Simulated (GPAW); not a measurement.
SnSe2:

```xyz
3
Lattice="3.8110 0.0000 0.0000 -1.9055 3.3004 0.0000 0.0000 0.0000 6.1360" Properties=species:S:1:pos:R:3 pbc="T T T"
Sn    0.0000    0.0000    0.0000
Se    1.9055    1.1001    4.6081
Se    0.0000    2.2003    1.5279
```

```yaml
Program: GPAW 26.7.0
Task: relaxation of cell and atoms
Functional: SCAN
Potentials_or_basis: GPAW PAW data sets (gpaw-data 1.2.1)
Cutoff: 600 eV
Basis: pw
k_mesh: 6 × 6 × 3
Occupations: fermi-dirac, width 0.05 eV
Spin: no spin polarisation
```

At the start: pressure 3.2 GPa; volume 25.73 Å³/atom.

Problem. Where does the relaxation end?

Solution. Over 13 steps the energy falls by 14.7 meV/atom and the volume is 27.43 Å³/atom (+6.6 %); space group P-3m1 (No. 164, to 0.05 Å).

Step by step:
| step | energy change (eV) | largest force (eV/Å) | pressure (GPa) | volume (Å³) |
| --- | --- | --- | --- | --- |
| 1 | 0.0000 | 0.4614 | 3.19 | 77.18 |
| 2 | -0.0156 | 0.3141 | 2.36 | 77.74 |
| 3 | -0.0344 | 0.0661 | 0.31 | 79.33 |
| 4 | -0.0347 | 0.0779 | 0.22 | 79.45 |
| 5 | -0.0370 | 0.1068 | -0.19 | 80.22 |
| 6 | -0.0388 | 0.0868 | -0.39 | 80.91 |
| 7 | -0.0405 | 0.0343 | -0.34 | 81.47 |
| 8 | -0.0415 | 0.0219 | -0.19 | 81.92 |
| 9 | -0.0421 | 0.0548 | -0.10 | 82.26 |
| 10 | -0.0427 | 0.0655 | -0.04 | 82.39 |
| 11 | -0.0440 | 0.0427 | 0.09 | 82.38 |
| 12 | -0.0441 | 0.0121 | 0.05 | 82.30 |
| 13 | -0.0442 | 0.0014 | 0.01 | 82.30 |

Final structure:
```cif
data_structure
_symmetry_space_group_name_H-M 'P 1'
_symmetry_Int_Tables_number 1
_cell_length_a 3.8356
_cell_length_b 3.8356
_cell_length_c 6.4596
_cell_angle_alpha 90.000
_cell_angle_beta 90.000
_cell_angle_gamma 120.000
_cell_volume 82.30
loop_
_atom_site_label
_atom_site_type_symbol
_atom_site_fract_x
_atom_site_fract_y
_atom_site_fract_z
_atom_site_occupancy
Sn1 Sn 0.00000 0.00000 0.00000 1
Se1 Se 0.66667 0.33333 0.75668 1
Se2 Se 0.33333 0.66667 0.24332 1
```

Caveat: the real-space grid changes only in steps as the cell moves; the PAW data sets were made with another functional, which shifts forces and pressure a little.

Run time: the SCAN cell relaxation behind this (3 atoms in its input) took 17 min (wall time) on one thread of Intel Xeon at 2.7 GHz. The host was shared with other jobs, which can slow a run.
